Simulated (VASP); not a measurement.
# GeSe (Pnma) in VASP: further runs

The runs below take GeSe through band structure, with revPBE, BLYP, PW91.

All numbers are computed with VASP 6.6.1; they aren't measurements. Logs are shortened: lines on timing, memory, paths and dates and some standing lists are left out, and cuts for length are marked.

## Step 1: The structure

Symmetry: Pnma, No. 62, orthorhombic system. Conventional cell: a = 10.790 Å, b = 3.820 Å, c = 4.380 Å, α = 90.00°, β = 90.00°, γ = 90.00°. Se (site symmetry m) is surrounded by 3 Ge at 2.54 to 2.58 Å. Around Ge (site symmetry m) lie 3 Se at 2.54 to 2.58 Å.

## Step 2: Band structure, revPBE

The input, POSCAR:

```
GeSe
1.0
   10.7900000000      0.0000000000      0.0000000000
    0.0000000000      3.8200000000      0.0000000000
    0.0000000000      0.0000000000      4.3800000000
Se Ge
4 4
Direct
    0.1480000000      0.2500000000      0.5030000000
    0.6480000000      0.2500000000      0.9970000000
    0.3520000000      0.7500000000      0.0030000000
    0.8520000000      0.7500000000      0.4970000000
    0.8790000000      0.2500000000      0.1060000000
    0.3790000000      0.2500000000      0.3940000000
    0.6210000000      0.7500000000      0.6060000000
    0.1210000000      0.7500000000      0.8940000000
```

The input, INCAR.step1:

```
  ALGO = Normal
  EDIFF = 1E-7
  ENCUT = 520
  GGA = RE
  ISIF = 2
  ISMEAR = -1
  LASPH = True
  LCHARG = True
  LREAL = False
  LWAVE = False
  NBANDS = 50
  NELM = 60
  PREC = Accurate
  SIGMA = 0.05
```

The input, KPOINTS.step1:

```
k-points
0
Gamma
  3 7 6
```

The input, INCAR.step2:

```
  ALGO = Normal
  EDIFF = 1E-7
  ENCUT = 520
  GGA = RE
  ICHARG = 11
  ISIF = 2
  ISMEAR = 0
  LASPH = True
  LCHARG = False
  LREAL = False
  LWAVE = False
  NBANDS = 50
  NELM = 60
  PREC = Accurate
  SIGMA = 0.05
```

The input, KPOINTS.step2:

```
path GXSYGZURTZ,YT,UX,SR
10
line-mode
reciprocal
 0.0000000000  0.0000000000  0.0000000000  G
 0.0000000000  0.5000000000  0.0000000000  X

 0.0000000000  0.5000000000  0.0000000000  X
 0.0000000000  0.5000000000  0.5000000000  S

 0.0000000000  0.5000000000  0.5000000000  S
 0.0000000000  0.0000000000  0.5000000000  Y

 0.0000000000  0.0000000000  0.5000000000  Y
 0.0000000000  0.0000000000  0.0000000000  G

 0.0000000000  0.0000000000  0.0000000000  G
 0.5000000000  0.0000000000  0.0000000000  Z

 0.5000000000  0.0000000000  0.0000000000  Z
 0.5000000000  0.5000000000  0.0000000000  U

 0.5000000000  0.5000000000  0.0000000000  U
 0.5000000000  0.5000000000  0.5000000000  R

 0.5000000000  0.5000000000  0.5000000000  R
 0.5000000000  0.0000000000  0.5000000000  T

 0.5000000000  0.0000000000  0.5000000000  T
 0.5000000000  0.0000000000  0.0000000000  Z

 0.0000000000  0.0000000000  0.5000000000  Y
 0.5000000000  0.0000000000  0.5000000000  T

 0.5000000000  0.5000000000  0.0000000000  U
 0.0000000000  0.5000000000  0.0000000000  X

 0.0000000000  0.5000000000  0.5000000000  S
 0.5000000000  0.5000000000  0.5000000000  R
```

Potentials or basis: VASP PAW PBE potentials, release 64 (Se, Ge_d).

Run with:

```console
cat potpaw_PBE.64/Se/POTCAR potpaw_PBE.64/Ge_d/POTCAR > POTCAR
cp INCAR.step1 INCAR
cp KPOINTS.step1 KPOINTS
mpirun -np 1 vasp_std > vasp.out
cp INCAR.step2 INCAR
cp KPOINTS.step2 KPOINTS
mpirun -np 1 vasp_std > vasp.out
```

OUTCAR:

```text
EDIFF = 1E-7
   ENCUT = 520
   GGA = RE
   ICHARG = 11
   ISIF = 2
   ISMEAR = 0
   LASPH = True
   LREAL = False
   NELM = 60
   PREC = Accurate

 ion  position               nearest neighbor table
   1  0.148  0.250  0.503-   6 2.54   8 2.58   8 2.58
   2  0.648  0.250  0.997-   5 2.54   7 2.58   7 2.58
   3  0.352  0.750  0.003-   8 2.54   6 2.58   6 2.58
   4  0.852  0.750  0.497-   7 2.54   5 2.58   5 2.58
   5  0.879  0.250  0.106-   2 2.54   4 2.58   4 2.58
   6  0.379  0.250  0.394-   1 2.54   3 2.58   3 2.58
   7  0.621  0.750  0.606-   4 2.54   2 2.58   2 2.58
   8  0.121  0.750  0.894-   3 2.54   1 2.58   1 2.58

  LATTYP: Found a simple orthorhombic cell.
 ALAT       =     3.8200000000
 B/A-ratio  =     1.1465968586
 C/A-ratio  =     2.8246073298

  Lattice vectors:

 A1 = (   0.0000000000,   3.8200000000,   0.0000000000)
 A2 = (   0.0000000000,   0.0000000000,   4.3800000000)
 A3 = (  10.7900000000,   0.0000000000,   0.0000000000)

Analysis of symmetry for initial positions (statically):
=====================================================================
 Subroutine PRICEL returns:
 Original cell was already a primitive cell.

 Routine SETGRP: Setting up the symmetry group for a
 simple orthorhombic supercell.

 Subroutine GETGRP returns: Found  8 space group operations
 (whereof  2 operations were pure point group operations)
 out of a pool of  8 trial point group operations.

The static configuration has the point symmetry S_2 .
 The point group associated with its full space group is D_2h.

Analysis of symmetry for dynamics (positions and initial velocities):
=====================================================================
 Subroutine PRICEL returns:
 Original cell was already a primitive cell.

 Routine SETGRP: Setting up the symmetry group for a
 simple orthorhombic supercell.

 Subroutine GETGRP returns: Found  8 space group operations
 (whereof  2 operations were pure point group operations)
 out of a pool of  8 trial point group operations.

The dynamic configuration has the point symmetry S_2 .
 The point group associated with its full space group is D_2h.

 Subroutine INISYM returns: Found  8 space group operations
 (whereof  2 operations are pure point group operations),
 and found     1 'primitive' translations

----------------------------------------------------------------------------------------

                                     Primitive cell

  volume of cell :     180.5340

  direct lattice vectors                    reciprocal lattice vectors
    10.790000000  0.000000000  0.000000000     0.092678406  0.000000000  0.000000000
     0.000000000  3.820000000  0.000000000     0.000000000  0.261780105  0.000000000
     0.000000000  0.000000000  4.380000000     0.000000000  0.000000000  0.228310502

  length of vectors
    10.790000000  3.820000000  4.380000000     0.092678406  0.261780105  0.228310502

  position of ions in fractional coordinates (direct lattice)
     0.148000000  0.250000000  0.503000000
     0.648000000  0.250000000  0.997000000
     0.352000000  0.750000000  0.003000000
     0.852000000  0.750000000  0.497000000
     0.879000000  0.250000000  0.106000000
     0.379000000  0.250000000  0.394000000
     0.621000000  0.750000000  0.606000000
     0.121000000  0.750000000  0.894000000

  ion indices of the primitive-cell ions
   primitive index   ion index
                 1           1
                 2           2
                 3           3
                 4           4
                 5           5
                 6           6
                 7           7
                 8           8

----------------------------------------------------------------------------------------

 KPOINTS: path GXSYGZURTZ,YT,UX,SR

Interpolating k-points between supplied coordinates.

 Line segments in fractional coordinates (reciprocal lattice):
    0.000000  0.000000  0.000000  ...  0.000000  0.500000  0.000000
    0.000000  0.500000  0.000000  ...  0.000000  0.500000  0.500000
    0.000000  0.500000  0.500000  ...  0.000000  0.000000  0.500000
    0.000000  0.000000  0.500000  ...  0.000000  0.000000  0.000000
    0.000000  0.000000  0.000000  ...  0.500000  0.000000  0.000000
    0.500000  0.000000  0.000000  ...  0.500000  0.500000  0.000000
    0.500000  0.500000  0.000000  ...  0.500000  0.500000  0.500000
    0.500000  0.500000  0.500000  ...  0.500000  0.000000  0.500000
    0.500000  0.000000  0.500000  ...  0.500000  0.000000  0.000000
    0.000000  0.000000  0.500000  ...  0.500000  0.000000  0.500000
    0.500000  0.500000  0.000000  ...  0.000000  0.500000  0.000000
    0.000000  0.500000  0.500000  ...  0.500000  0.500000  0.500000

 Generated    10 points on each line segment, for a total of    120 k-points:

 Following reciprocal coordinates:
            Coordinates               Weight
  0.000000  0.000000  0.000000      0.008333
  0.000000  0.055556  0.000000      0.008333
  0.000000  0.111111  0.000000      0.008333
  0.000000  0.166667  0.000000      0.008333
  0.000000  0.222222  0.000000      0.008333
  0.000000  0.277778  0.000000      0.008333
[... 16 lines left out ...]
  0.000000  0.388889  0.500000      0.008333
  0.000000  0.333333  0.500000      0.008333
 [... further k-points ...]
   k-points           NKPTS =    120   k-points in BZ     NKDIM =    120   number of bands    NBANDS=     50
   number of dos      NEDOS =    301   number of ions     NIONS =      8
   total plane-waves  NPLWV =  80640
   dimension x,y,z NGX =    80 NGY =   28 NGZ =   36
   dimension x,y,z NGXF=   160 NGYF=   56 NGZF=   72
   ions per type =               4   4
   NGX,Y,Z   is equivalent  to a cutoff of  12.33, 12.19, 13.66 a.u.
   NGXF,Y,Z  is equivalent  to a cutoff of  24.65, 24.37, 27.33 a.u.
 SYSTEM =  unknown system
   PREC   = accura    normal or accurate (medium, high low for compatibility)
   ISTART =      0    job   : 0-new  1-cont  2-samecut
   ICHARG =     11    charge: 1-file 2-atom 10-const
   ISPIN  =      1    spin polarized calculation?
   LNONCOLLINEAR =      F non collinear calculations
   LSORBIT =      F    spin-orbit coupling
   LASPH  =      T    aspherical Exc in radial PAW
   ENCUT  =  520.0 eV  38.22 Ry    6.18 a.u.  20.06  7.10  8.14*2*pi/ulx,y,z
   NELM   =     60;   NELMIN=  2; NELMDL=  0     # of ELM steps
   EDIFF  = 0.1E-06   stopping-criterion for ELM
   LREAL  =      F    real-space projection
   EDIFFG = 0.1E-05   stopping-criterion for IOM
   NSW    =      0    number of steps for IOM
   IBRION =     -1    ionic relax: 0-MD 1-quasi-New 2-CG
   NFREE  =      0    steps in history (QN), initial steepest desc. (CG)
   ISIF   =      2    stress and relaxation
   ISYM   =      2    0-nonsym 1-usesym 2-fastsym
   POTIM  = 0.5000    time-step for ionic-motion
   TEBEG  =    0.0;   TEEND  =   0.0 temperature during run
   PSTRESS=    0.0 pullay stress
   NELECT =      80.0000    total number of electrons
   NUPDOWN=      -1.0000    fix difference up-down
   EMIN   =  10.00;   EMAX   =-10.00  energy-range for DOS
   EFERMI =   0.00;   METHOD = LEGACY
   ISMEAR =     0;   SIGMA  =   0.05  broadening in eV -4-tet -1-fermi 0-gaus
   EFERMI_NEDOS =   21; number of points for ismear=-14 and -15
   IALGO  =     38    algorithm
   IMIX   =      4    mixing-type and parameters
     AMIX     =   0.40;   BMIX     =  1.00
     AMIX_MAG =   1.60;   BMIX_MAG =  1.00
  volume/ion in A,a.u.               =      22.57       152.29
  Fermi-wavevector in a.u.,A,eV,Ry     =   1.248107  2.358580 21.194766  1.557771
  Thomas-Fermi vector in A             =   2.382209
   LORBIT       =      0    0 simple, 1 ext, 2 COOP (PROOUT), +10 PAW based schemes
   GGA     = RE    functional components
   LHFCALC =     F    Hartree Fock is set to
   AEXX    =    0.0000 exact exchange contribution
   IVDW    =     0    specifies the selected vdW correction
   LEPSILON=     F    determine dielectric tensor
   LRPA    =     F    only Hartree local field effects (RPA)
 non-spin polarized calculation
 Gauss-broadening in eV      SIGMA  =   0.05
  energy-cutoff  :      520.00
  volume of cell :      180.53
 maximum number of plane-waves:      4900

 number of electron      80.0000021 magnetization

 Free energy of the ion-electron system (eV)
  ---------------------------------------------------
  ext. energy  EPLUGINS =         0.00000000
  ---------------------------------------------------
  free energy    TOTEN  =       -30.61873939 eV

  energy without entropy =      -30.61873939  energy(sigma->0) =      -30.61873939

 E-fermi :   4.9049     XC(G=0):  -9.9280

 val. band max:        4.6289516786   @ k =   0.0000   0.0000   0.3333
 cond. band min:       5.2817289490   @ k =   0.0000   0.0000   0.0000
 fundamental gap:      0.6527772704
 Fermi energy:         4.9049357040

 k-point     1 :       0.0000    0.0000    0.0000
  band No.  band energies     occupation
      1     -19.9973      2.00000
      2     -19.9948      2.00000
      3     -19.9942      2.00000
      4     -19.9926      2.00000
      5     -19.9925      2.00000
      6     -19.9923      2.00000
[... 42 lines left out ...]
     49       9.5559      0.00000
     50      10.0554      0.00000

 k-point     2 :       0.0000    0.0556    0.0000
  band No.  band energies     occupation
      1     -19.9971      2.00000
      2     -19.9948      2.00000
      3     -19.9943      2.00000
      4     -19.9925      2.00000
      5     -19.9924      2.00000
      6     -19.9923      2.00000
[... 42 lines left out ...]
     49       9.3972      0.00000
     50       9.9778      0.00000

 k-point     3 :       0.0000    0.1111    0.0000
  band No.  band energies     occupation
      1     -19.9964      2.00000
      2     -19.9949      2.00000
      3     -19.9947      2.00000
      4     -19.9929      2.00000
      5     -19.9921      2.00000
      6     -19.9916      2.00000
[... 1102 lines left out ...]
     49       9.9654      0.00000
     50       9.9656      0.00000

 k-point    24 :       0.0000    0.3333    0.5000
  band No.  band energies     occupation
      1     -19.9993      2.00000
      2     -19.9993      2.00000
      3     -19.9976      2.00000
      4     -19.9976      2.00000
      5     -19.9879      2.00000
      6     -19.9879      2.00000
[... 42 lines left out ...]
     49       9.7893      0.00000
     50       9.7899      0.00000

 [... further k-points ...]

------------------------ aborting loop because EDIFF is reached ----------------------------------------

  FORCE on cell =-STRESS in cart. coord.  units (eV):
  Direction    XX          YY          ZZ          XY          YZ          ZX
  --------------------------------------------------------------------------------------
  -------------------------------------------------------------------------------------
  Total        1.8121132      9.8692903      5.2565742      0.0000000     -0.0000000      0.0000000
  in kB       16.0818865     87.5865838     46.6503027      0.0000000     -0.0000000      0.0000000
  external PRESSURE =      50.1062577 kB  Pullay stress =       0.0000000 kB

 VOLUME and BASIS-vectors are now :
 -----------------------------------------------------------------------------
  energy-cutoff  :      520.00
  volume of cell :      180.53
      direct lattice vectors                 reciprocal lattice vectors
    10.790000000  0.000000000  0.000000000     0.092678406  0.000000000  0.000000000
     0.000000000  3.820000000  0.000000000     0.000000000  0.261780105  0.000000000
     0.000000000  0.000000000  4.380000000     0.000000000  0.000000000  0.228310502

 POSITION                                       TOTAL-FORCE (eV/Angst)
 -----------------------------------------------------------------------------------
      1.59692      0.95500      2.20314        -0.026120      0.000000      0.113456
      6.99192      0.95500      4.36686        -0.026120     -0.000000     -0.113456
      3.79808      2.86500      0.01314         0.026120     -0.000000      0.113456
      9.19308      2.86500      2.17686         0.026120     -0.000000     -0.113456
      9.48441      0.95500      0.46428         0.044777     -0.000000      0.082164
      4.08941      0.95500      1.72572         0.044777     -0.000000     -0.082164
      6.70059      2.86500      2.65428        -0.044777     -0.000000      0.082164
      1.30559      2.86500      3.91572        -0.044777      0.000000     -0.082164
 -----------------------------------------------------------------------------------
    total drift:                               -0.000000      0.000000      0.000000

  FREE ENERGIE OF THE ION-ELECTRON SYSTEM (eV)
  ---------------------------------------------------
  free  energy   TOTEN  =       -30.6187393885 eV

  energy  without entropy=      -30.6187393885  energy(sigma->0) =      -30.61873939
```

Wall time 7.8 min (1 thread of Intel Xeon 6975P-C (Granite Rapids), shared host); peak memory 0.82 GiB.

Results:

- Band gap on the k mesh: 0.65 eV, indirect (least direct gap 0.75 eV)
- Band gap along the path: 0.65 eV, indirect (least direct gap 0.75 eV)

Levels at the corners of the path, in eV from the valence-band top:
| point | band 37 | band 38 | band 39 | band 40 | band 41 | band 42 | band 43 | band 44 |
| --- | --- | --- | --- | --- | --- | --- | --- | --- |
| Γ | -1.36 | -1.10 | -0.83 | -0.09 | 0.65 | 2.66 | 2.75 | 2.77 |
| X | -1.48 | -1.48 | -1.23 | -1.23 | 1.16 | 1.16 | 1.25 | 1.25 |
| X | -1.48 | -1.48 | -1.23 | -1.23 | 1.16 | 1.16 | 1.25 | 1.25 |
| S | -2.28 | -2.28 | -1.56 | -1.56 | 2.98 | 2.98 | 3.28 | 3.28 |
| S | -2.28 | -2.28 | -1.56 | -1.56 | 2.98 | 2.98 | 3.28 | 3.28 |
| Y | -1.00 | -1.00 | -0.39 | -0.39 | 1.36 | 1.36 | 2.10 | 2.10 |
| Y | -1.00 | -1.00 | -0.39 | -0.39 | 1.36 | 1.36 | 2.10 | 2.10 |
| Γ | -1.36 | -1.10 | -0.83 | -0.09 | 0.65 | 2.66 | 2.75 | 2.77 |
| Γ | -1.36 | -1.10 | -0.83 | -0.09 | 0.65 | 2.66 | 2.75 | 2.77 |
| Z | -1.67 | -1.67 | -0.41 | -0.41 | 2.37 | 2.37 | 2.52 | 2.52 |
| Z | -1.67 | -1.67 | -0.41 | -0.41 | 2.37 | 2.37 | 2.52 | 2.52 |
| U | -1.61 | -1.61 | -1.61 | -1.61 | 1.50 | 1.50 | 1.50 | 1.50 |
| U | -1.61 | -1.61 | -1.61 | -1.61 | 1.50 | 1.50 | 1.50 | 1.50 |
| R | -1.51 | -1.51 | -1.51 | -1.51 | 2.57 | 2.57 | 2.57 | 2.57 |
| R | -1.51 | -1.51 | -1.51 | -1.51 | 2.57 | 2.57 | 2.57 | 2.57 |
| T | -0.65 | -0.65 | -0.48 | -0.48 | 1.40 | 1.40 | 2.08 | 2.08 |
| T | -0.65 | -0.65 | -0.48 | -0.48 | 1.40 | 1.40 | 2.08 | 2.08 |
| Z | -1.67 | -1.67 | -0.41 | -0.41 | 2.37 | 2.37 | 2.52 | 2.52 |
| Y | -1.00 | -1.00 | -0.39 | -0.39 | 1.36 | 1.36 | 2.10 | 2.10 |
| T | -0.65 | -0.65 | -0.48 | -0.48 | 1.40 | 1.40 | 2.08 | 2.08 |
| U | -1.61 | -1.61 | -1.61 | -1.61 | 1.50 | 1.50 | 1.50 | 1.50 |
| X | -1.48 | -1.48 | -1.23 | -1.23 | 1.16 | 1.16 | 1.25 | 1.25 |
| S | -2.28 | -2.28 | -1.56 | -1.56 | 2.98 | 2.98 | 3.28 | 3.28 |
| R | -1.51 | -1.51 | -1.51 | -1.51 | 2.57 | 2.57 | 2.57 | 2.57 |

Caveat: the log is that of the step along the path at fixed density, whose energy, stress, charges and moments have no meaning; the PAW data sets were made with another functional, which shifts forces and pressure a little.

[end of part 1 of 2]
